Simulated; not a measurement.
All numbers below come from DFT PBE, scalar-relativistic, plane waves, PAW. All cells share a 420 eV cutoff and Γ-centred k meshes spaced at most about 0.3 Å⁻¹ (about 0.25 or finer for metals, 2π included). No spin polarisation in the final relaxations.

Temperature and zero-point effects are left out.

Compare these two cells of GeP3, each relaxed at this level.

A.

```cif
data_structure
_symmetry_space_group_name_H-M 'P-6m2'
_symmetry_Int_Tables_number 187
_cell_length_a 3.1352
_cell_length_b 3.1352
_cell_length_c 8.2607
_cell_angle_alpha 90.000
_cell_angle_beta 90.000
_cell_angle_gamma 120.000
_cell_volume 70.32
loop_
_atom_site_label
_atom_site_type_symbol
_atom_site_symmetry_multiplicity
_atom_site_Wyckoff_symbol
_atom_site_fract_x
_atom_site_fract_y
_atom_site_fract_z
_atom_site_occupancy
Ge1 Ge 1 a 0.00000 0.00000 0.00000 1
P1 P 1 d 0.33333 0.66667 0.50000 1
P2 P 2 g 0.00000 0.00000 0.31134 1
```

B.

```cif
data_structure
_symmetry_space_group_name_H-M 'P3m1'
_symmetry_Int_Tables_number 156
_cell_length_a 3.4716
_cell_length_b 3.4716
_cell_length_c 7.4064
_cell_angle_alpha 90.000
_cell_angle_beta 90.000
_cell_angle_gamma 120.000
_cell_volume 77.30
loop_
_atom_site_label
_atom_site_type_symbol
_atom_site_symmetry_multiplicity
_atom_site_Wyckoff_symbol
_atom_site_fract_x
_atom_site_fract_y
_atom_site_fract_z
_atom_site_occupancy
Ge1 Ge 1 b 0.33333 0.66667 0.10449 1
P1 P 1 a 0.00000 0.00000 0.26870 1
P2 P 1 c 0.66667 0.33333 0.75731 1
P3 P 1 b 0.33333 0.66667 0.59364 1
```

Question: Which form is favoured at zero pressure, and by what margin per atom?

Answer: B is lower, by 0.30 eV/atom. A has space group P-6m2 (No. 187), 17.6 Å³/atom and no gap on its mesh; B has space group P3m1 (No. 156), 19.3 Å³/atom and no gap. Counting P atoms around Ge (those within 1.25 times the shortest such distance or 1.15 times the sum of covalent radii), A has Ge 2 and B has Ge 3. A and B both hold P–P nets. Even the lower one lies +0.18 eV/atom against the reference forms of the elements (uncorrected), so neither is stable at this level. In A, Ge is surrounded by 2 P at 2.57 Å and 6 Ge at 3.14 Å; P on a site of symmetry -6m2 is surrounded by 6 P at 2.39 Å; P on a site of symmetry 3m is surrounded by 3 P at 2.39 Å, 1 Ge at 2.57 Å and 7 P at 3.12–3.14 Å. In B, around Ge lie 3 P at 2.34 Å; around P on its first site lie 3 Ge at 2.34 Å; around P on its second site lie 3 P at 2.34 Å; 1 more site not described. Both come from invented guesses. A third cell relaxed alike, in R-3m (a cell as deposited in COD), lies 185 meV/atom below the lower of the two.

No dispersion correction is applied, so the spacing and binding between layers, chains or molecules are poorly described (P3m1), and this can change margins and order among such cells. In P-6m2, P3m1 an odd number of electrons in the primitive cell allows no gap without spin; a larger cell or a magnetic state could open one. A magnetic state wasn't ruled out in cells without spin, among them P-6m2, P3m1. Cells relaxed within their symmetry can be saddle points.

B wins because its bonding suits the valences better. Each atom has three close neighbours in a buckled, arsenic-like sheet, the usual pattern for phosphorus. A instead packs six P around one P site at 2.39 Å and leaves Ge with two P at 2.57 Å, all long for single bonds, so its higher density comes at the cost of strong directional bonding.

B still has a flaw: it separates Ge–P sheets from pure P sheets. The P sheet has the electron count for three bonds and a lone pair per atom, while the Ge–P sheet is one electron short per Ge. Both must also share one in-plane lattice, which probably stretches the P–P bonds. The known R-3m form mixes Ge and P within each layer and avoids this mismatch, in keeping with its lower energy. B is therefore only the better of two guesses, not the ground state. Compression should favour A over B, but this doesn't establish a transition from the R-3m form.

Time and hardware: 3 of the runs behind this (PBE cell relaxation; inputs of 4 to 8 atoms) took 66 s to 3.8 min of wall time each, on one thread of Intel Xeon Platinum 8488C (Sapphire Rapids). Launch command: `dft run input.yaml --threads 1 --pin off --max-ram 2560MiB --backend cpu --events-out ev --progress --plain --runs-dir out`. The hosts were shared, and the program was a development build.
